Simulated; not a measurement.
A relaxation computed with an electronic-structure code, from input to last step.

```yaml
crystal:
  lattice:
    - [-3.1234751477, 3.1234751477, 2.5385473253]
    - [3.1234751477, -3.1234751477, 2.5385473253]
    - [3.1234751477, 3.1234751477, -2.5385473253]
  atoms:
    - { symbol: Ta, position: [0.1614511197, 0.6614511197, 0.8229022393] }
    - { symbol: Ta, position: [0.6614511197, 0.8385488803, 0.5] }
    - { symbol: Ta, position: [0.3385488803, 0.1614511197, 0.5] }
    - { symbol: Ta, position: [0.8385488803, 0.3385488803, 0.1770977607] }
    - { symbol: Co, position: [0.75, 0.75, 0.0] }
    - { symbol: Co, position: [0.25, 0.25, 0.0] }
basis:
  ecutwfc: 420
kpoints:
  mp_grid: { grid: [10, 10, 10] }
hamiltonian:
  xc: pbe
scf:
  occupations: { method: gaussian, width: 0.1 }
output:
  forces: true
  stress: true
  eigenvalues: true
  write_density: true
  write_potential: true
  elf: true
  volumetric_format: npy
relax:
  adjacent_minimum: "off"
  f_tol: 0.01
  max_steps: 30
  cell: { stress_tol: 0.1, fix: [volume] }
```

```bash
dft run input.yaml --threads 1 --pin off --max-ram 2560MiB --backend cpu --events-out ev --progress --plain --runs-dir out
```

All numbers below come from DFT PBE, scalar-relativistic, plane waves, PAW.

The volume is held at 1.06 times that of the relaxed cell.

Of 4 frames 3 are shown, positions in Å and forces in eV/Å; the SCF threshold varies from step to step. Steps run on the plane waves of an earlier cell, with a Pulay correction in the pressure. The basis is chosen afresh for the last frame, the zero of the energies, and at times for earlier ones too; energy and pressure step there, also at an unchanged geometry. The mark taken_back stands on steps that the optimiser undid.

```xyz
6
Lattice="-3.1235 3.1235 2.5385 3.1235 -3.1235 2.5385 3.1235 3.1235 -2.5385" Properties=species:S:1:pos:R:3:forces:R:3 pbc="T T T" step=1 free_energy_over_end_meV_per_atom=0.06 pressure_GPa=-11.53
Ta    4.1321    1.0086    0.0000    0.0392    0.0392    0.0000
Ta    2.1149    1.0086    2.5385   -0.0392    0.0392    0.0000
Ta    1.0086    2.1149    0.0000    0.0392   -0.0392    0.0000
Ta   -1.0086    2.1149    2.5385   -0.0392   -0.0392    0.0000
Co    0.0000    0.0000    3.8078    0.0000    0.0000    0.0000
Co    0.0000    0.0000    1.2693    0.0000    0.0000    0.0000
6
Lattice="-3.1234 3.1234 2.5386 3.1234 -3.1234 2.5386 3.1234 3.1234 -2.5386" Properties=species:S:1:pos:R:3:forces:R:3 pbc="T T T" step=2 free_energy_over_end_meV_per_atom=0.47 pressure_GPa=-11.37 taken_back
Ta    4.1406    1.0171    0.0000   -0.1099   -0.1099    0.0000
Ta    2.1063    1.0171    2.5386    0.1099   -0.1099    0.0000
Ta    1.0171    2.1063    0.0000   -0.1099    0.1099    0.0000
Ta   -1.0171    2.1063    2.5386    0.1099    0.1099    0.0000
Co    0.0000    0.0000    3.8079    0.0000    0.0000    0.0000
Co    0.0000    0.0000    1.2693    0.0000    0.0000    0.0000
6
Lattice="-3.1231 3.1231 2.5391 3.1231 -3.1231 2.5391 3.1231 3.1231 -2.5391" Properties=species:S:1:pos:R:3:forces:R:3 pbc="T T T" step=4 free_energy_over_end_meV_per_atom=0.00 pressure_GPa=-11.49
Ta    4.1339    1.0108    0.0000   -0.0003   -0.0003    0.0000
Ta    2.1124    1.0108    2.5391    0.0003   -0.0003    0.0000
Ta    1.0108    2.1124    0.0000   -0.0003    0.0003    0.0000
Ta   -1.0108    2.1124    2.5391    0.0003    0.0003    0.0000
Co    0.0000    0.0000    3.8086    0.0000    0.0000    0.0000
Co    0.0000    0.0000    1.2695    0.0000    0.0000    0.0000
```

It took 86 s on 1 thread of Intel(R) Xeon(R) Platinum 8488C (Sapphire Rapids), on a shared host, peak memory 0.71 GiB.

Spin–orbit coupling is left out, which can shift energies with elements as heavy as these. Spin polarisation was left out, and a magnetic state may lie lower.